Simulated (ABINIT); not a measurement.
Crystal: Li2S.

```
CELL_PARAMETERS angstrom
0.00000 2.84450 2.84450
2.84450 0.00000 2.84450
2.84450 2.84450 0.00000
ATOMIC_POSITIONS crystal
S 0.00000 0.00000 0.00000
Li 0.75000 0.75000 0.75000
Li 0.25000 0.25000 0.25000
```

Base run:

| Property | Result |
| --- | --- |
| Program | ABINIT 10.8.3 (patched build) |
| Functional | PW91 |
| Potentials or basis | JTH PAW PBE v2.0 |
| Cutoff | 544 eV |
| k mesh | 8 × 8 × 8 |
| Occupations | fermi-dirac, width 0.05 eV |
| Spin | no spin polarisation |

Its results: band gap on the k mesh 3.39 eV, indirect (least direct gap 4.27 eV); pressure 0.0 GPa.

**Question.** The run is repeated on the same cell with these changes: functional from PW91 to PBEsol. What comes out?

**Answer.** Band gap on the k mesh 3.21 eV, indirect (least direct gap 4.11 eV); pressure -1.1 GPa.

PBEsol binds more tightly than PW91, so the same cell stands under less pressure.

Caveats: the PAW data sets were made with another functional, which shifts forces and pressure a little.

Wall times with 3 atoms in the input: PW91 band structure, 51 s; PBEsol band structure, 52 s. They ran on one thread of Arm Neoverse V1. Launch command: `abinit run.abi > log 2>&1`. This isn't a like-for-like benchmark. The hosts were shared with other jobs.
